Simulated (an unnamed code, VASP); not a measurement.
One calculation of TlCl, two programs

```
CELL_PARAMETERS angstrom
0.00000 2.76630 2.76630
2.76630 0.00000 2.76630
2.76630 2.76630 0.00000
ATOMIC_POSITIONS crystal
Tl 0.00000 0.00000 0.00000
Cl 0.50000 0.50000 0.50000
```

Alike in both runs: task single point; functional PBE; k mesh 8 × 8 × 8; occupations gaussian, width 0.02 eV; no spin polarisation.

|  | VASP | unnamed code |
| --- | --- | --- |
| version | VASP 6.6.1 | unnamed code |
| potentials or method | VASP PAW PBE potentials, release 64 (Tl_d, Cl) | scalar-relativistic, plane waves, PAW |
| plane-wave cutoff (eV) | 520 | 420 |
| valence electrons in the cell | 20 | 20 |

|  | VASP | unnamed code | unnamed code less VASP |
| --- | --- | --- | --- |
| gap on the k mesh at the Fermi level (eV) | 0.08 | 0.10 | +0.018 |
| least direct gap on the mesh (eV) | 0.08 | 0.10 | +0.018 |

With one functional, cell and mesh, what is left measures potentials, basis and numerics.

Caveats: spin-orbit coupling is left out, which as a rule narrows the gap of such compounds by several tenths of an eV. A k mesh can miss the band edges. A hybrid or GW would open this gap; PBE tends to underestimate it.

Cost of the runs:

|  | VASP | unnamed code |
| --- | --- | --- |
| wall time | not given | 4.2 s |
| run on | 1 core | 1 thread |
| processor | AMD EPYC 9R45 (Zen 5) | not recorded |
| launch command | `mpirun -np 1 vasp_std > vasp.out` | `dft run input.yaml --threads 1 --pin off --max-ram 1331MiB --backend cpu --events-out ev --progress --plain --runs-dir out` |

Each time is that of a single run on a host shared with other jobs, which can slow it. A time includes anything else that the run computed. The unnamed code was a development build.
